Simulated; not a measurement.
Which way does InS + ZnSe ⇌ InSe + ZnS run?

Plane-wave DFT with scalar-relativistic PAW potentials, cutoff 420 eV, Γ-centred meshes chosen by cell and gap, Gaussian smearing with energies taken to zero width. Every cell was relaxed (cell and atoms) in a run of its own, within the symmetry of its start. Functional: PBE.

Total energies hold large constants for each element; a whole number of eV per atom of each element is taken off below, which cancels in a balanced reaction.

| compound | lowest structure computed | structures tried | V (Å³/atom) | gap on mesh (eV) | E (eV per formula unit, common shift removed) |
| --- | --- | --- | --- | --- | --- |
| InS | Pnnm | 6 | 26.08 | 1.50 | -0.9355 |
| ZnSe | F-43m | 2 | 23.54 | 1.15 | -1.5364 |
| InSe | P6_3/mmc | 7 | 33.32 | 0.70 | -0.9757 |
| ZnS | F-43m | 11 | 20.15 | 2.02 | -1.7344 |

Question: Work out the reaction energy at 0 K.

Answer: ΔE = E(InSe) + E(ZnS) − E(InS) − E(ZnSe) = -0.238 eV, or -23 kJ per mole of reaction (-60 meV/atom). The right side is lower: In takes Se and Zn takes S. All four are computed as solids; where they are solids at ordinary conditions entropy changes little. A lower structure that wasn't tried would shift the value, and mixed crystals may lie lower than either side.

Each cell of InSe holds layers, and where no dispersion correction was added their binding is poorly described.

Time and hardware: 4 timed runs behind this (PBE cell relaxation; inputs of 2 to 8 atoms) needed 13 s to 8.6 min of wall time each, on 1 to 4 threads of various AMD EPYC and Arm Neoverse processors. Launch command of the longest: `dft run input.yaml --threads 1 --pin off --max-ram 2560MiB --backend cpu --events-out ev --progress --plain --runs-dir out`. The hosts were shared, so the times are rough. The program was a development build.
